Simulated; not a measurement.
TiPt: predicting SCF behaviour

TiPt is taken as a measured crystal structure (space group Pm-3m), 2 atoms in the cell. The computed pressure is over 10 GPa in size, so the cell is far from the computed equilibrium volume. Source: COD entry 1523470, which need not be the ambient phase.

```
Pt Ti
1.0
     3.19200    0.00000    0.00000
     0.00000    3.19200    0.00000
     0.00000    0.00000    3.19200
Pt Ti
1 1
Direct
  0.00000 0.00000 0.00000
  0.50000 0.50000 0.50000
```

Atoms are numbered from 1 in the order listed.

Computed with DFT, LDA, PAW, plane waves, scalar-relativistic (development build ahead of 0.2.0).

```json
{"Plane-wave cutoff": "420 eV", "k-point mesh": "9×9×9 (Γ-centred)", "Occupations": "Gaussian smearing, 0.05 eV", "Valence electrons": "30", "Spin": "off"}
```

The starting density is a sum of atomic densities corrected by a trained network, so it is already close to self-consistency.

Default run: converged in 6 iterations, with no gap on the k-mesh. The search for lower states is off, and runs that name a mixer don't switch to direct minimisation.

Task: What happens with iteration limit 15?

Result: Converged in 6 iterations: the same free energy.

Task: Outcome with linear mixing, β 0.3, no preconditioner (limit 80 iterations)?

Result: Not converged after 80 iterations. The run falls into a cycle of 2 steps and the residual stays around 3e+01 eV: the energy estimate swings by 5.9 eV, as each step overshoots and the next one undoes it.

Task: Outcome with Broyden, β 1.0, history 2, no preconditioner (limit 80 iterations)?

Result: Converged in 9 iterations: the same free energy.

Task: Change to MSR1 mixing, preconditioner none (limit 80 iterations). Does it converge, and to what?

Result: Converged in 8 iterations: the same free energy.

Task: Rank these settings by the iterations they needed, fewest first.
A. Broyden, β 1.0, history 2, no preconditioner
B. Broyden, β 0.3, preconditioner LDOS
C. iteration limit 15
D. Anderson, β 1.0, history 8, no preconditioner

Result: C (6), D (7), B (8), A (9).

Time and hardware: 7 timed runs behind this (inputs of 2 atoms; 1 unconverged or failed) lasted 1.9 to 14 s of wall time each (median 2 s), on 2 threads of Intel Xeon at 2.5 GHz (Skylake/Cascade Lake). Launch command: `dft run input.yaml --threads 2 --pin off --max-ram 5120MiB --backend cpu --events-out ev --progress --plain --runs-dir out`. The hosts were shared with other jobs, which can slow a run.
